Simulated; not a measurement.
SnSb at several levels of theory

One geometry, relaxed with PBE, and single points on it; plane waves with PAW potentials, scalar-relativistic unless the row names spin-orbit coupling. No spin polarisation. Meshes are on the primitive cell of 2 atoms. Gaps are the least over mesh and band path; pressure is positive in compression. Smearing is Gaussian, 0.10 eV.

```
Sn Sb
1.0
     0.00000    3.09516    3.09516
     3.09516    0.00000    3.09516
     3.09516    3.09516    0.00000
Sn Sb
1 1
Direct
  0.00000 0.00000 0.00000
  0.50000 0.50000 0.50000
```

```tsv
level	cutoff (eV)	k mesh	gap (eV)	pressure (GPa)	rough cost with bands (core-min)
PBE	420	12×12×12	0	0.0	0.3
```

Q: What do r2SCAN, PBE with spin-orbit coupling, LDA give on the same cell?

A:
```
                       level cutoff (eV) k mesh gap (eV) pressure (GPa) rough cost with bands (core-min)
                      r2SCAN          500  12×12×12         0            -1.4                               0.5
PBE with spin-orbit coupling          420  12×12×12         0             0.1                               0.6
                         LDA          420  12×12×12         0            -3.9                               0.3
```

Spin-orbit coupling is left out except in a row that names it, which matters for the bands of heavy elements.

Hardware used for the timed runs behind this: one thread of Intel Xeon Platinum 8375C (Ice Lake). The hosts were shared, and the program was a development build.
